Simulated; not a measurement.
The system is KCoF3.

```
Co K F
1.0
     4.07100    0.00000    0.00000
     0.00000    4.07100    0.00000
     0.00000    0.00000    4.07100
Co K F
1 1 3
Direct
  0.50000 0.50000 0.50000
  0.00000 0.00000 0.00000
  0.50000 0.50000 0.00000
  0.50000 0.00000 0.50000
  0.00000 0.50000 0.50000
```

Alike in all runs: program unnamed; functional PBE; potentials or basis built-in PAW; cutoff 420 eV (not typed: the program's choice for these potentials); k mesh 7 × 7 × 7; occupations fermi-dirac, width 0.05 eV.

Starts and where they ended:

```csv
start,free energy over the lowest (meV/atom),net moment (μB),site or absolute moments (μB),gap
"collinear spin, random start of up to 1.59 μB",0.0,-3.00,Co -2.57; K +0.00; F -0.08,none (metal or under the smearing width)
no spin polarisation,167.9,-,-,none (metal or under the smearing width)
"collinear spin, ferromagnetic start of up to 2 μB",0.0,3.00,Co +2.57; K -0.00; F +0.08,none (metal or under the smearing width)
```

Allowing spin polarisation gains 168 meV/atom. A still lower state may exist.

Caveats: semilocal functionals often make such compounds metallic where correlation or magnetic order opens a gap, which also shifts bond lengths; a cell with one magnetic atom can't hold antiferromagnetic order, which such compounds often take (some runs); an odd number of electrons without spin polarisation forces a metal (some runs); a magnetic or distorted state may lie lower (some runs).

Time and hardware: 3 timed runs behind this (PBE single point; inputs of 5 atoms) took 2.4 to 53 s of wall time each, on 2 threads of Arm Neoverse N1. Launch command: `dft run input.yaml --threads 2 --pin off --max-ram 5632MiB --backend cpu --events-out ev --progress --plain --runs-dir out`. The hosts were shared, and the program was a development build.
